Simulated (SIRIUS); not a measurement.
# In2Au (Fm-3m) in SIRIUS: equation of state

How stiff is In2Au in PBEsol, and what volume does it want? The cell is scaled to several volumes.

All numbers are computed with SIRIUS 7.12.0; they aren't measurements. Logs are shortened: lines on timing, memory, paths and dates and some standing lists are left out, and cuts for length are marked. The log counts tension as positive stress, the text compression.

**1. Starting point**

Symmetry: Fm-3m, No. 225, cubic system. Conventional cell: a = 6.502 Å, b = 6.502 Å, c = 6.502 Å, α = 90.00°, β = 90.00°, γ = 90.00°. Au (site symmetry m-3m) has 8 In at 2.82 Å as nearest neighbours. In (site symmetry -43m) has 4 Au at 2.82 Å as nearest neighbours.

**2. Equation of state, PBEsol, 21.53 Å³/atom (volume scaled by 0.94)**

Contents of sirius.json:

```json
{
  "control": {
    "processing_unit": "cpu",
    "std_evp_solver_name": "lapack",
    "gen_evp_solver_name": "lapack",
    "verbosity": 2,
    "print_forces": false,
    "ortho_rf": true,
    "use_second_variation": true,
    "rmt_max": 3.0,
    "num_bands_to_print": 24,
    "save_wf": true
  },
  "parameters": {
    "electronic_structure_method": "full_potential_lapwlo",
    "xc_functionals": ["XC_GGA_X_PBE_SOL", "XC_GGA_C_PBE_SOL"],
    "core_relativity": "dirac",
    "valence_relativity": "iora",
    "num_fv_states": 48,
    "smearing": "fermi_dirac",
    "smearing_width": 0.0018374661,
    "pw_cutoff": 20,
    "gk_cutoff": 3.52,
    "lmax_apw": 11,
    "lmax_rho": 8,
    "lmax_pot": 8,
    "num_mag_dims": 0,
    "auto_rmt": 0,
    "ngridk": [7, 7, 7],
    "shiftk": [0, 0, 0],
    "num_dft_iter": 80,
    "energy_tol": 1e-07,
    "density_tol": 1e-05,
    "use_symmetry": true
  },
  "settings": {"tol_ne": 1e-10},
  "iterative_solver": {"type": "exact"},
  "mixer": {"type": "anderson", "beta": 0.5, "max_history": 8},
  "unit_cell": {
    "lattice_vectors": [[0.0, 6.0180868975, 6.0180868975], [6.0180868975, 0.0, 6.0180868975], [6.0180868975, 6.0180868975, 0.0]],
    "atom_types": ["Au", "In"],
    "atom_files": {"Au": "Au.json", "In": "In.json"},
    "atoms": {"Au": [[0.0, 0.0, 0.0]], "In": [[0.75, 0.75, 0.75], [0.25, 0.25, 0.25]]}
  }
}
```

Contents of Au.json:

```json
{
  "name": "gold",
  "symbol": "Au",
  "number": 79,
  "mass": 196.966569,
  "rmin": 1e-06,
  "rmt": 2.61,
  "nrmt": 800,
  "rinf": 13.44,
  "core": "1s2s2p3s3p3d4s4p4d",
  "valence": [
    {"basis": [{"enu": 0.08, "dme": 0, "n": 0, "auto": 0}, {"enu": 0.08, "dme": 1, "n": 0, "auto": 0}]},
    {"l": 0, "n": 1, "basis": [{"enu": 0.18, "dme": 0, "n": 0, "auto": 0}]},
    {"l": 1, "n": 2, "basis": [{"enu": 0.18, "dme": 0, "n": 0, "auto": 0}]},
    {"l": 2, "n": 3, "basis": [{"enu": 0.18, "dme": 0, "n": 0, "auto": 0}]},
    {"l": 3, "n": 4, "basis": [{"enu": 0.18, "dme": 0, "n": 0, "auto": 0}]},
    {"l": 4, "n": 5, "basis": [{"enu": 0.18, "dme": 0, "n": 0, "auto": 0}]}
  ],
  "lo": [
    {"l": 0, "basis": [{"enu": 0.18, "dme": 0, "n": 0, "auto": 0}, {"enu": 0.18, "dme": 1, "n": 0, "auto": 0}]},
    {
      "l": 0,
      "basis": [{"enu": -3.5744, "dme": 0, "n": 5, "auto": 1}, {"enu": -3.5744, "dme": 1, "n": 5, "auto": 1}]
    },
    {
      "l": 0,
      "basis": [{"enu": -3.5744, "dme": 1, "n": 5, "auto": 1}, {"enu": 0.18, "dme": 0, "n": 0, "auto": 0}]
    },
    {"l": 0, "basis": [{"enu": 0.18, "dme": 0, "n": 0, "auto": 0}, {"enu": 2.5288, "dme": 0, "n": 0, "auto": 0}]},
    {"l": 1, "basis": [{"enu": 0.18, "dme": 0, "n": 0, "auto": 0}, {"enu": 0.18, "dme": 1, "n": 0, "auto": 0}]},
    {
      "l": 1,
      "basis": [{"enu": -1.7979, "dme": 0, "n": 5, "auto": 1}, {"enu": -1.7979, "dme": 1, "n": 5, "auto": 1}]
    },
    {
      "l": 1,
      "basis": [{"enu": -1.7979, "dme": 1, "n": 5, "auto": 1}, {"enu": 0.18, "dme": 0, "n": 0, "auto": 0}]
    },
    {"l": 1, "basis": [{"enu": 0.18, "dme": 0, "n": 0, "auto": 0}, {"enu": 2.8811, "dme": 0, "n": 0, "auto": 0}]},
    {"l": 2, "basis": [{"enu": 0.18, "dme": 0, "n": 0, "auto": 0}, {"enu": 0.18, "dme": 1, "n": 0, "auto": 0}]},
    {"l": 2, "basis": [{"enu": 0.18, "dme": 1, "n": 0, "auto": 0}, {"enu": 0.18, "dme": 2, "n": 0, "auto": 0}]},
    {"l": 2, "basis": [{"enu": 0.18, "dme": 0, "n": 0, "auto": 0}, {"enu": 2.47, "dme": 0, "n": 0, "auto": 0}]},
    {"l": 3, "basis": [{"enu": 0.18, "dme": 0, "n": 0, "auto": 0}, {"enu": 0.18, "dme": 1, "n": 0, "auto": 0}]},
    {
      "l": 3,
      "basis": [{"enu": -2.6091, "dme": 0, "n": 4, "auto": 1}, {"enu": -2.6091, "dme": 1, "n": 4, "auto": 1}]
    },
    {
      "l": 3,
      "basis": [{"enu": -2.6091, "dme": 1, "n": 4, "auto": 1}, {"enu": 0.18, "dme": 0, "n": 0, "auto": 0}]
    },
    {"l": 3, "basis": [{"enu": 0.18, "dme": 0, "n": 0, "auto": 0}, {"enu": 3.5857, "dme": 0, "n": 0, "auto": 0}]},
    {"l": 4, "basis": [{"enu": 0.18, "dme": 0, "n": 0, "auto": 0}, {"enu": 0.18, "dme": 1, "n": 0, "auto": 0}]},
    {"l": 4, "basis": [{"enu": 0.18, "dme": 0, "n": 0, "auto": 0}, {"enu": 2.9985, "dme": 0, "n": 0, "auto": 0}]}
  ],
  "free_atom": [... radial grid and density of the free atom, the start of the SCF ...]
}
```

Contents of In.json:

```json
{
  "name": "indium",
  "symbol": "In",
  "number": 49,
  "mass": 114.818,
  "rmin": 1e-06,
  "rmt": 2.51,
  "nrmt": 800,
  "rinf": 19.56,
  "core": "1s2s2p3s3p3d",
  "valence": [
    {"basis": [{"enu": 0.08, "dme": 0, "n": 0, "auto": 0}, {"enu": 0.08, "dme": 1, "n": 0, "auto": 0}]},
    {"l": 0, "n": 1, "basis": [{"enu": 0.1242, "dme": 0, "n": 0, "auto": 0}]},
    {"l": 1, "n": 2, "basis": [{"enu": 0.18, "dme": 0, "n": 0, "auto": 0}]},
    {"l": 2, "n": 3, "basis": [{"enu": 0.18, "dme": 0, "n": 0, "auto": 0}]},
    {"l": 3, "n": 4, "basis": [{"enu": 0.18, "dme": 0, "n": 0, "auto": 0}]}
  ],
  "lo": [
    {
      "l": 0,
      "basis": [{"enu": 0.1242, "dme": 0, "n": 0, "auto": 0}, {"enu": 0.1242, "dme": 1, "n": 0, "auto": 0}]
    },
    {
      "l": 0,
      "basis": [{"enu": -4.0973, "dme": 0, "n": 4, "auto": 1}, {"enu": -4.0973, "dme": 1, "n": 4, "auto": 1}]
    },
    {
      "l": 0,
      "basis": [{"enu": -4.0973, "dme": 1, "n": 4, "auto": 1}, {"enu": 0.1242, "dme": 0, "n": 0, "auto": 0}]
    },
    {
      "l": 0,
      "basis": [{"enu": 0.1242, "dme": 0, "n": 0, "auto": 0}, {"enu": 2.6638, "dme": 0, "n": 0, "auto": 0}]
    },
    {"l": 1, "basis": [{"enu": 0.18, "dme": 0, "n": 0, "auto": 0}, {"enu": 0.18, "dme": 1, "n": 0, "auto": 0}]},
    {
      "l": 1,
      "basis": [{"enu": -2.5847, "dme": 0, "n": 4, "auto": 1}, {"enu": -2.5847, "dme": 1, "n": 4, "auto": 1}]
    },
    {
      "l": 1,
      "basis": [{"enu": -2.5847, "dme": 1, "n": 4, "auto": 1}, {"enu": 0.18, "dme": 0, "n": 0, "auto": 0}]
    },
    {"l": 1, "basis": [{"enu": 0.18, "dme": 0, "n": 0, "auto": 0}, {"enu": 3.1006, "dme": 0, "n": 0, "auto": 0}]},
    {"l": 2, "basis": [{"enu": 0.18, "dme": 0, "n": 0, "auto": 0}, {"enu": 0.18, "dme": 1, "n": 0, "auto": 0}]},
    {
      "l": 2,
      "basis": [{"enu": -0.4103, "dme": 0, "n": 4, "auto": 1}, {"enu": -0.4103, "dme": 1, "n": 4, "auto": 1}]
    },
    {
      "l": 2,
      "basis": [{"enu": -0.4103, "dme": 1, "n": 4, "auto": 1}, {"enu": 0.18, "dme": 0, "n": 0, "auto": 0}]
    },
    {"l": 2, "basis": [{"enu": 0.18, "dme": 0, "n": 0, "auto": 0}, {"enu": 3.4815, "dme": 0, "n": 0, "auto": 0}]},
    {"l": 3, "basis": [{"enu": 0.18, "dme": 0, "n": 0, "auto": 0}, {"enu": 0.18, "dme": 1, "n": 0, "auto": 0}]},
    {"l": 3, "basis": [{"enu": 0.18, "dme": 0, "n": 0, "auto": 0}, {"enu": 2.9419, "dme": 0, "n": 0, "auto": 0}]}
  ],
  "free_atom": [... radial grid and density of the free atom, the start of the SCF ...]
}
```

Contents of sirius_start.json:

```json
{
  "control": {
    "processing_unit": "cpu",
    "std_evp_solver_name": "lapack",
    "gen_evp_solver_name": "lapack",
    "verbosity": 1,
    "print_forces": false,
    "ortho_rf": true,
    "use_second_variation": true,
    "rmt_max": 3.0,
    "num_bands_to_print": 24,
    "save_wf": false
  },
  "parameters": {
    "electronic_structure_method": "full_potential_lapwlo",
    "xc_functionals": ["XC_LDA_X", "XC_LDA_C_PW"],
    "core_relativity": "dirac",
    "valence_relativity": "iora",
    "num_fv_states": 48,
    "smearing": "fermi_dirac",
    "smearing_width": 0.0055123983,
    "pw_cutoff": 20,
    "gk_cutoff": 2.82,
    "lmax_apw": 11,
    "lmax_rho": 8,
    "lmax_pot": 8,
    "num_mag_dims": 0,
    "auto_rmt": 0,
    "ngridk": [3, 3, 3],
    "shiftk": [0, 0, 0],
    "num_dft_iter": 30,
    "energy_tol": 0.01,
    "density_tol": 0.05,
    "use_symmetry": true
  },
  "settings": {"tol_ne": 1e-10},
  "iterative_solver": {"type": "exact"},
  "mixer": {"type": "anderson", "beta": 0.5, "max_history": 8},
  "unit_cell": {
    "lattice_vectors": [[0.0, 6.0180868975, 6.0180868975], [6.0180868975, 0.0, 6.0180868975], [6.0180868975, 6.0180868975, 0.0]],
    "atom_types": ["Au", "In"],
    "atom_files": {"Au": "Au.json", "In": "In.json"},
    "atoms": {"Au": [[0.0, 0.0, 0.0]], "In": [[0.75, 0.75, 0.75], [0.25, 0.25, 0.25]]}
  }
}
```

Potentials or basis: all-electron FP-LAPW, apw+lo standard.

Command:

```
$ OMP_NUM_THREADS=1 sirius.scf --input=sirius_start.json --output=start.json
$ OMP_NUM_THREADS=1 sirius.scf --input=sirius.json --output=output.json --task=1
```

The log of the run:

```text
[info] SIRIUS version : 7.12.0
[info] number of MPI ranks           : 1
[info] MPI grid                      : 1 1
[info] maximum number of OMP threads : 1
[fft] FFT context for density and potential
[fft] =====================================
[fft]   plane wave cutoff                     : 20
[fft]   grid size                             : 60 60 60   total : 216000
[fft]   grid limits                           : -29 30   -29 30   -29 30
[fft]   number of G-vectors within the cutoff : 58887
[fft]   number of G-shells                    : 1522
[fft] FFT context for coarse grid
[fft] =====================================
[fft]   plane wave cutoff                     : 7.04
[fft]   grid size                             : 24 24 24   total : 13824
[fft]   grid limits                           : -11 12   -11 12   -11 12
[fft]   number of G-vectors within the cutoff : 2637
[fft]   number of G-shells                    : 96
[unit cell] lattice vectors
[unit cell]   a1 :       0.0000000000      6.0180868975      6.0180868975
[unit cell]   a2 :       6.0180868975      0.0000000000      6.0180868975
[unit cell]   a3 :       6.0180868975      6.0180868975      0.0000000000
[unit cell] reciprocal lattice vectors
[unit cell]   b1 :      -0.5220251397      0.5220251397      0.5220251397
[unit cell]   b2 :       0.5220251397     -0.5220251397      0.5220251397
[unit cell]   b3 :       0.5220251397      0.5220251397     -0.5220251397
[unit cell] unit cell volume :       435.91855858 [a.u.^3]
[unit cell] 1/sqrt(omega)    :         0.04789579
[unit cell] MT volume        :       206.95171653 (47.47%)
[unit cell] IT volume        :       228.96684206 (52.53%)
[unit cell] number of atom types : 2
[unit cell] type id : 0 symbol : Au mt_radius :   2.610000 num_atoms : 1
[unit cell] type id : 1 symbol : In mt_radius :   2.510000 num_atoms : 2
[unit cell] total number of atoms : 3
[unit cell] number of symmetry classes : 2
[... 408 lines left out ...]
[diagonalize] ik:   17   -3.976952   -3.976946   -3.657558   -2.666864   -2.666314   -2.666314   -2.666314   -2.665885   -2.665885   -2.665885   -2.452517   -2.452484   -2.452412   -2.452351   -2.452279   -2.452246   -1.867839   -1.867834   -1.867828   -0.281370   -0.280331   -0.277411   -0.276328   -0.275166
[diagonalize] ik:   18   -3.976954   -3.976945   -3.657558   -2.666864   -2.666314   -2.666314   -2.666314   -2.665885   -2.665885   -2.665885   -2.452532   -2.452528   -2.452471   -2.452292   -2.452233   -2.452231   -1.867842   -1.867832   -1.867827   -0.283215   -0.282968   -0.278813   -0.275140   -0.274653
[diagonalize] ik:   19   -3.976950   -3.976948   -3.657558   -2.666864   -2.666314   -2.666314   -2.666314   -2.665885   -2.665885   -2.665885   -2.452539   -2.452521   -2.452415   -2.452347   -2.452241   -2.452223   -1.867839   -1.867835   -1.867827   -0.281026   -0.280884   -0.280482   -0.277398   -0.274071
[generate_core_charge_density] atom class : 0
[generate_core_charge_density]   n,l,k : 1 0 1  energy :       -2962.81104574
[generate_core_charge_density]   n,l,k : 2 0 1  energy :        -522.11501571
[generate_core_charge_density]   n,l,k : 2 1 1  energy :        -500.63971312
[generate_core_charge_density]   n,l,k : 2 1 2  energy :        -433.20401853
[generate_core_charge_density]   n,l,k : 3 0 1  energy :        -122.98492355
[generate_core_charge_density]   n,l,k : 3 1 1  energy :        -113.33990843
[generate_core_charge_density]   n,l,k : 3 1 2  energy :         -98.45882667
[generate_core_charge_density]   n,l,k : 3 2 2  energy :         -82.46135066
[generate_core_charge_density]   n,l,k : 3 2 3  energy :         -79.26242557
[generate_core_charge_density]   n,l,k : 4 0 1  energy :         -26.43938944
[generate_core_charge_density]   n,l,k : 4 1 1  energy :         -22.32879199
[... 39 lines left out ...]
[find] valence_eval_sum               :    -104.71116622
[find] core_eval_sum                  :  -18691.05755469
[find] kinetic energy                 :   34230.63396846
[find] enuc                           :  -38290.50447143
[find] <rho|V^{XC}>                   :    -888.27796049
[find] <rho|E^{XC}>                   :    -674.94529059
[find] <mag|B^{XC}>                   :       0.00000000
[find] <rho|V^{H}>                    :  -52138.12472888
[find] smearing (-TS)                 :      -0.00032645
[find] SCF correction                 :       0.00001090
[find] Total energy                   :  -30803.87814710 (Ha),  -61607.75629420 (Ry)
[find] Free energy (E-TS)             :  -30803.87847355 (Ha),  -61607.75694710 (Ry)
[find] band gap (eV)                  :       0.00000000
[find] Efermi                         :       0.27596457
[find] iteration : 8, RMS (target) : 9.9330e-07 (1.0000e-05) , energy difference (target) : -8.8083e-08 (1.0000e-07)
[find] converged after 9 SCF iterations!
[find] Charges and magnetic moments
[find] --------------------------------------------------------------------------------
[find] atom      charge    core leakage
[find] --------------------------------------------------------------------------------
[find]    0   77.993634    1.253777e-08
[find]    1   47.244791    3.567838e-10
[find]    2   47.244791    3.567838e-10
[find] total core leakage    : 1.32513332e-08
[find] interstitial charge   : 4.516778
[find] total charge          : 176.999993
[find] Energy
[find] --------------------------------------------------------------------------------
[find] valence_eval_sum               :    -104.71116622
[find] core_eval_sum                  :  -18691.05755469
[find] kinetic energy                 :   34230.63396846
[find] enuc                           :  -38290.50447143
[find] <rho|V^{XC}>                   :    -888.27796049
[find] <rho|E^{XC}>                   :    -674.94529059
[find] <mag|B^{XC}>                   :       0.00000000
[find] <rho|V^{H}>                    :  -52138.12472888
[find] smearing (-TS)                 :      -0.00032645
[find] SCF correction                 :       0.00001090
[find] Total energy                   :  -30803.87814710 (Ha),  -61607.75629420 (Ry)
[find] Free energy (E-TS)             :  -30803.87847355 (Ha),  -61607.75694710 (Ry)
[find] band gap (eV)                  :       0.00000000
[find] Efermi                         :       0.27596457
```

It took 88 s on 1 thread of AMD EPYC 9R45 (Zen 5), shared host; peak memory 0.63 GiB.

What came out:

- Free energy: -838216.2350 eV
- Band gap on the k mesh: none (metal or under the smearing width)
- All electrons inside the program's atomic spheres: Au 77.99; In 47.24 (radii Au 2.61, In 2.51 bohr)

(Part 1 of 4 ends here.)
